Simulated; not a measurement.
# Mg2Sn: what changed settings do, part 2 of 2

Aim: change settings of a sound input for Mg2Sn at random, sound and unsound, see how each run ends, and step back from each failure until it runs.

DFT PBE, scalar-relativistic, plane waves, PAW for the reference; the trials change it, as their inputs show.

These settings were drawn at random to show what each does; none of the numbers is a converged property of the crystal.

The input of step 2, to which the differences refer:

```yaml
crystal:
  lattice:
    - [0.0, 3.3801536934, 3.3801536934]
    - [3.3801536934, 0.0, 3.3801536934]
    - [3.3801536934, 3.3801536934, 0.0]
  atoms:
    - { symbol: Mg, position: [0.25, 0.25, 0.25] }
    - { symbol: Mg, position: [0.75, 0.75, 0.75] }
    - { symbol: Sn, position: [0.0, 0.0, 0.0] }
basis:
  ecutwfc: 420
kpoints:
  mp_grid: { grid: [4, 4, 4] }
hamiltonian:
  xc: pbe
scf:
  occupations: { method: gaussian, width: 0.1 }
output:
  forces: true
  stress: true
  eigenvalues: true
```

## (8) Trial 5

Edit input.yaml of step 2 so:

```diff
@@ -10,9 +10,12 @@
 basis:
-  ecutwfc: 420
+  ecutwfc: 500
 kpoints:
-  mp_grid: { grid: [4, 4, 4] }
+  mp_grid: { grid: [2, 2, 2] }
 hamiltonian:
-  xc: pbe
+  xc: r2scan
+  dispersion: d3bjatm
 scf:
   occupations: { method: gaussian, width: 0.1 }
+  n_extra_bands: 3
+  max_iter: 20
 output:
```

Run with:

```sh
$ dft run input.yaml --threads 1 --pin off --max-ram 1331MiB --backend cpu --events-out ev --progress --plain --runs-dir out
```

The program printed, cut to the lines that bear on the results:

```text
[...]
SCF converged after 9 iterations
Free energy (F): -9890.563698 eV
[...]
E sigma→0 (E₀):  -9890.548404 eV
Entropy (-TS):   -0.030588 eV (-10.196 meV/atom)
Fermi energy:    7.152058 eV
[...]
--- Forces (eV/Å), atoms counted from 1 ---
  atom   1  Mg    -0.00000000    -0.00000000    -0.00000000
  atom   2  Mg    -0.00000000     0.00000000     0.00000000
  atom   3  Sn     0.00000000     0.00000000     0.00000000
[...]
--- Stress (GPa, compression-positive) ---
        0.966472      -0.000000       0.000000
       -0.000000       0.966472      -0.000000
        0.000000       0.000000       0.966472
  P = ⅓ Tr σ = 0.9665 GPa (9.665 kbar)
--- Band table (eV) ---
  k-point 0: bands = ["-72.7427", "-72.7416", "-37.8424", "-37.8424", "-37.8424", "-37.8352", "-37.8352", "-37.8352", "-14.1313", "-14.1313", "-14.1313", "-14.0879", "-14.0879", "-2.3433", "7.0951", "7.0951", "7.0951", "9.1473", "9.4404", "9.4404"]
[...]
```

Wall time 7 s (1 thread of an x86-64 CPU, shared host); peak memory 0.5 GiB.

The run converges in 9 SCF iterations on 3 irreducible k-points: pressure 0.97 GPa, gap between the k-points 0.11 eV.

## (9) Trial 6

Edit input.yaml of step 2 so:

```diff
@@ -9,2 +9,3 @@
     - { symbol: Sn, position: [0.0, 0.0, 0.0] }
+total_charge: -2
 basis:
```

Run with:

```sh
$ dft run input.yaml --threads 1 --pin off --max-ram 1331MiB --backend cpu --events-out ev --progress --plain --runs-dir out
```

The program printed, cut to the lines that bear on the results:

```text
Warning: RAYON_NUM_THREADS=1 ignored (pool sized by the plan → 1); use --threads N
[...]
Pseudopotentials: kind: paw
Pseudopotential: Mg, paw, valence charge 10, recommended cutoff 420 eV (normal), Mg.paw
Pseudopotential: Sn, paw, valence charge 14, recommended cutoff 420 eV (normal), Sn.paw
Functional definition: PBE
[...]
Crystal: 3 atoms, lattice volume = 77.239 Å³
Basis set: ecut = 420 eV, 1459 PW (Γ), exchange–correlation on 64×64×64 points (8 copies of the dense FFT grid, shifted against one another)
Bands: 22, of which v1, the nominal top of the filled ones, is band 18 counted from 1 (17 counted from 0)
Symmetry: 48 space group operations
Space group: Fm-3m (ITA 225), of the structure as read, at distance tolerance 4.3e-5 Å
k-points: 8 of 64
[...]
SCF iter   1: F=—  HF=-9865.749808 eV  |F-HF|=—  |Δ(HF+E_count)|=         —  Δρ=1.58e-1  dr2=1.79e1  ethr=1.77e-3  ⟨swp⟩=5.9  Hψ=810  notcnv=0
[...]
SCF iter   9: F=-9857.150388 eV  HF=-9857.150388 eV  |F-HF|=1.82e-12  |Δ(HF+E_count)|=   2.76e-8  Δρ=7.08e-7  dr2=5.01e-10  ethr=5.39e-11  ⟨swp⟩=2.0  Hψ=597  notcnv=0
[...]
SCF converged after 9 iterations
Free energy (F): -9857.150388 eV
[...]
E sigma→0 (E₀):  -9857.145735 eV
Entropy (-TS):   -0.009306 eV (-3.102 meV/atom)
Fermi energy:    7.837391 eV
[...]
--- Forces (eV/Å), atoms counted from 1 ---
  atom   1  Mg     0.00000000    -0.00000000    -0.00000000
  atom   2  Mg     0.00000000    -0.00000000    -0.00000000
  atom   3  Sn    -0.00000000    -0.00000000    -0.00000000
[...]
--- Stress (GPa, compression-positive) ---
       -2.680834       0.000000      -0.000000
        0.000000      -2.680834       0.000000
       -0.000000      -0.000000      -2.680834
  P = ⅓ Tr σ = -2.6808 GPa (-26.808 kbar)
--- Band table (eV; the first three rows and the last of 8) ---
  k-point 0: bands = ["-69.3769", "-69.3756", "-36.1247", "-36.1247", "-36.1247", "-36.1172", "-36.1172", "-36.1172", "-14.3983", "-14.3983", "-14.3983", "-14.3638", "-14.3638", "-2.6232", "6.4824", "6.4824", "6.4824", "7.7716", "8.6234", "8.6234", "8.6234", "10.5845"]
[...]
```

It took 3.4 s on 1 thread of an x86-64 CPU, shared host; peak memory 0.33 GiB.

The run converges in 9 SCF iterations on 8 irreducible k-points: pressure -2.68 GPa (with the neutralising background of the charged cell), no gap on the mesh.

## (10) Trial 7

input.yaml

```yaml
crystal:
  lattice:
    - [0.0, 3.3801536934, 3.3801536934]
    - [3.3801536934, 0.0, 3.3801536934]
    - [3.3801536934, 3.3801536934, 0.0]
  atoms:
    - { symbol: Mg, position: [0.25, 0.25, 0.25] }
    - { symbol: Mg, position: [0.75, 0.75, 0.75] }
    - { symbol: Sn, position: [0.0, 0.0, 0.0] }
  symmetry: { time_reversal: false }
basis:
  ecutwfc: 340
  ecutrho_ratio: 6
kpoints:
  mp_grid: { grid: [2, 2, 2], shift: [0.5, 0.5, 0] }
hamiltonian:
  xc: pw92
scf:
  occupations: { method: gaussian, width: 0.0061 }
output:
  forces: false
  stress: true
  eigenvalues: true
```

Run with:

```sh
$ dft run input.yaml --threads 1 --pin off --max-ram 1331MiB --backend cpu --events-out ev --progress --plain --runs-dir out
```

The program printed:

```text
Error: inconsistent input (crystal.symmetry.time_reversal, crystal.symmetry.detect): time_reversal: false is refused where crystal.symmetry.detect is not typed false — with detection left on, false cannot take time reversal from the run: detection, or the section that takes its place, decides whether it is kept; type detect: false (a key that needs symmetry detection or time reversal refuses this as the deck is read) to solve every point of the mesh, or of kpoints.list, by itself, or drop time_reversal
```

Wall time 0.05 s (1 thread, shared host); peak memory 0.05 GiB.

The program refuses the input.

## (11) Trial 7, with the symmetry keys set back

Edit input.yaml of step 10 so:

```diff
@@ -9,3 +9,2 @@
     - { symbol: Sn, position: [0.0, 0.0, 0.0] }
-  symmetry: { time_reversal: false }
 basis:
```

Run with:

```sh
$ dft run input.yaml --threads 1 --pin off --max-ram 1331MiB --backend cpu --events-out ev --progress --plain --runs-dir out
```

The program printed, cut to the lines that bear on the results:

```text
Warning: basis.ecutwfc = 340 eV is below the records' recommended 420 eV, and the density's cutoff is lower with it unless basis.ecutrho_ratio is high enough to keep the records' density cutoff: compare with a run at a higher cutoff
Warning: crystal.symmetry: narrowed to the stabiliser of the k-point mesh — unitary ops 48 → 16; excluded 32 operations that carry a point of the 2×2×2 mesh (shift [0.5, 0.5, 0]) off the mesh (the run samples exactly the mesh kpoints.mp_grid names, as under crystal.symmetry.detect: false, [...]
Warning: RAYON_NUM_THREADS=1 ignored (pool sized by the plan → 1); use --threads N
[...]
Pseudopotentials: kind: paw
Pseudopotential: Mg, paw, valence charge 10, recommended cutoff 420 eV (normal), Mg.paw
Pseudopotential: Sn, paw, valence charge 14, recommended cutoff 420 eV (normal), Sn.paw
Functional definition: SPW92
[...]
Crystal: 3 atoms, lattice volume = 77.239 Å³
Basis set: ecut = 340 eV, 1067 PW (Γ)
Bands: 21, of which v1, the nominal top of the filled ones, is band 17 counted from 1 (16 counted from 0)
Symmetry: 16 space group operations
k-points: 3 of 8
[...]
SCF iter   1: F=—  HF=-9683.861672 eV  |F-HF|=—  |Δ(HF+E_count)|=         —  Δρ=1.04e-2  dr2=8.32e-2  ethr=1.77e-3  ⟨swp⟩=6.3  Hψ=307  notcnv=0
[...]
SCF iter   6: F=-9683.836643 eV  HF=-9683.836643 eV  |F-HF|=1.81e-8  |Δ(HF+E_count)|=   5.88e-8  Δρ=5.19e-6  dr2=1.73e-8  ethr=2.94e-10  ⟨swp⟩=5.3  Hψ=282  notcnv=0
[...]
SCF converged after 6 iterations
Free energy (F): -9683.836643 eV
[...]
E sigma→0 (E₀):  -9683.836643 eV
Fermi energy:    6.591603 eV
[...]
--- Stress (GPa, compression-positive) ---
       -0.865251       0.000000       0.000000
        0.000000      -0.865251       0.000000
        0.000000       0.000000      -5.736775
  P = ⅓ Tr σ = -2.4891 GPa (-24.891 kbar)
--- Band table (eV) ---
  k-point 0: bands = ["-69.0852", "-69.0843", "-36.5505", "-36.5490", "-36.4946", "-36.4946", "-36.4866", "-36.4866", "-14.1299", "-14.1299", "-14.1173", "-14.0989", "-14.0450", "-1.7186", "4.1580", "5.4211", "5.4211", "7.3171", "8.3320", "11.2637", "11.2637"]
[...]
```

It took 1.8 s on 1 thread of an x86-64 CPU, shared host; peak memory 0.29 GiB.

The run converges in 6 SCF iterations on 3 irreducible k-points: pressure -2.49 GPa, gap between the k-points 1.45 eV. It warns that the cutoff lies under the recommended one; that the mesh lowers the symmetry.

## (12) The trials side by side

The summary covers parts 1 to 2.

| trial | keys drawn | first outcome | set back | last run, energy against the reference (per atom) | its CPU time |
| --- | --- | --- | --- | --- | --- |
| 1 | the wavefunction cutoff, the k-points, the occupations, the density cutoff | converged | none | 5.00 meV | 2.9 s |
| 2 | the spin settings | converged | none | 1.12 eV | 5 s |
| 3 | the structure, the mixing | refused | the structure | 0.00 meV | 2.5 s |
| 4 | the occupations, the grid and accuracy keys | converged | none | 5.42 meV | 2.8 s |
| 5 | the band count, the dispersion correction, the SCF limits, the k-points, the functional | converged | none | n/a | 6.6 s |
| 6 | the charge | converged | none | n/a | 3.1 s |
| 7 | the wavefunction cutoff, the k-points, the occupations, the outputs asked, the density cutoff, the symmetry keys, the functional | refused | the symmetry keys | n/a | 1.5 s |

Of the 7 drawn inputs in this table 5 converged at once. Energies (at zero smearing) are compared only where functional, U, dispersion, potentials, charge, fields and number of atoms are the reference's. These settings were drawn at random to show what each does; none of the numbers is a converged property of the crystal.
